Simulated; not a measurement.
**Zn3CdS4: how the energy converges with the cutoff**

Zn3CdS4, P1, a = 5.550 Å, b = 5.528 Å, c = 5.452 Å, α, β, γ = 89.7°, 89.6°, 88.6°. The program: PBE, PAW, cutoff varied, Γ-centred 4×4×4 mesh on 8 atoms, Gaussian smearing 0.02 eV; no spin polarisation. Single points at one geometry with displaced atoms, the cutoff alone changed; ΔE is the energy at zero smearing over the run at 600 eV. The runs up to 350 eV lie under the cutoff recommended for these PAW datasets.

```tsv
cutoff (eV)	ΔE (meV/atom)
200	?
250	647.76
300	64.98
350	6.23
420	1.56
```

Assume ΔE falls exponentially with the cutoff, fit y = ln ΔE against x, the cutoff in eV, to the other rows, and predict the missing value.

y = 6.474, 4.174, 1.829, 0.445. Means x = 330.0, y = 3.2305; Σ(Δx)² = 15800, ΣΔxΔy = -566.5; the slope is their ratio. y = 15.06 − 0.03586 x, a factor of ten per 64 eV. At 200 eV this gives ΔE = 2665.11 meV/atom. The run gave 4163.33, a ratio of 0.64. Between neighbouring rows the decay runs from a factor of ten per 49 eV to one per 116 eV, so one exponential is only a rough guide. The fast fall gives way to a slow tail, so a fit to low cutoffs promises convergence too early.

Cost: 6 runs of about 4.1 core-minutes in all, on Arm Neoverse N1 (shared hosts).